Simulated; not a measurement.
## N: frozen-core PAW against all-electron methods

```yaml
crystal:
  lattice:
    - [2.51947, 0.00000, 0.00000]
    - [-1.25974, 2.18193, 0.00000]
    - [0.00000, 0.00000, 2.44600]
  atoms:
    - { symbol: N, position: [0.66667, 0.33333, 0.25000] }
    - { symbol: N, position: [0.33333, 0.66667, 0.75000] }
```

Atoms are numbered in the order listed.

The cell is the one relaxed in the Materials Project (mp-1061298), not relaxed further here; entries there can be hypothetical.

Levels of theory: DFT, r2SCAN, PAW with the program's default frozen-core files, scalar-relativistic; DFT, r2SCAN, all-electron LAPW, scalar-relativistic.

For PAW: a Γ-centred 5×5×4 k mesh, Fermi–Dirac smearing of 0.05 eV, cutoff 500 eV, no spin polarisation; the PAW files were made with PBE, and the program remakes their frozen cores for this functional; the mesh is coarse along some axis. LAPW targets a basis error of 1 meV/atom. The runs share mesh, smearing and spin set-up. Plane-wave (PAW) pressures include the program's estimate of the Pulay term.

Stress and pressure are positive in compression.

PAW results:

| quantity | PAW |
| --- | --- |
| pressure (GPa) | 2.26 |
| stress xx (GPa) | 6.59 |
| stress zz (GPa) | -6.41 |

Question: What does all-electron LAPW give for the same quantities?

Answer: 
```json
{"quantity": "pressure (GPa)", "LAPW": "2.20"}
{"quantity": "stress xx (GPa)", "LAPW": "6.56"}
{"quantity": "stress zz (GPa)", "LAPW": "-6.53"}
```

Timing: of two timed runs behind this (inputs of 2 atoms), the shorter needed 1.1 s of wall time and the longer 1.9 s, on one thread (processor not recorded). The program was a development build.
